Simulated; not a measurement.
**Ca7DyF16 with basis.ecutwfc, scf.initial_density.chi_scale changed**

Computed with a plane-wave PAW code (scalar-relativistic, PAW set soft_2): PBE, collinear spin, 420 eV cutoff, k-mesh 2×2×2. These are the settings of the reference run.

Cell:

```
cell
1.0
     0.0000    5.5118   -5.5118
     5.5118    5.5118    0.0000
     5.5118    0.0000   -5.5118
Dy Ca F
1 7 16
Direct
  0.9998 0.4995 0.4999
  0.9999 0.9994 0.4999
  0.4999 0.4994 0.4999
  0.4998 0.9994 0.4999
  0.0000 0.4995 0.9998
  0.9999 0.9995 0.9998
  0.4999 0.4993 0.0000
  0.4999 0.9994 0.9999
  0.1246 0.1247 0.1248
  0.1259 0.6256 0.1213
  0.6250 0.1243 0.1251
  0.6252 0.6241 0.1251
  0.1262 0.1208 0.6261
  0.1261 0.6255 0.6262
  0.6248 0.1245 0.6246
  0.6214 0.6257 0.6259
  0.3784 0.3734 0.3736
  0.3747 0.8743 0.3752
  0.8738 0.3730 0.3738
  0.8738 0.8780 0.3737
  0.3751 0.3747 0.8748
  0.3749 0.8741 0.8749
  0.8735 0.3733 0.8785
  0.8752 0.8745 0.8746
```

The reference run of this cell is solved again as a single point with these keys changed:

| key | reference run | changed run |
| --- | --- | --- |
| basis.ecutwfc | 420 | 350 eV |
| scf.initial_density.chi_scale | not typed | 0.0 |

**Question.** How far do the results move?

**Answer.** 

```
                                    quantity  reference run  changed run
energy, changed less reference (meV an atom)              0         76.3
                        gap on the mesh (eV)           0.00         0.00
                     moment of the cell (μB)           4.25         4.25
```

The energy moves by 76 meV an atom (1.83 eV for the cell). It took 22 iterations.

Caveats: the reference run: 4f shell without a U, which puts 4f levels too near the Fermi level; the reference run: a carrier lies in a band of the host or at its edge, so the energy may hold band filling; the reference run: open f or d shells may hold a state above the lowest; the reference run: state may not be the lowest; a known weakness of the program can leave open 4f or 5f shells on a higher state; a single point, atoms not relaxed again; the changed cutoff lies under the advised one, so the shift is an error of the basis.

Time and hardware: 6 timed runs behind this took 0.72 s to 2.7 min of wall time each (median 2.4 s), on 8 threads of Arm Neoverse V1. Among them: PBE cell relaxation (3 atoms), 0.96 s; PBE single point (24 atoms), 1.7 s; PBE phonon run, 3.1 s; PBE relaxation (24 atoms), 2.7 min. Launch command: `dft run input.yaml --threads 8 --pin off --max-ram 14336MiB --backend cpu --events-out ev --progress --plain --runs-dir out`. Each time covers all that its run computed. The machines were shared with other jobs. The program was a development build.
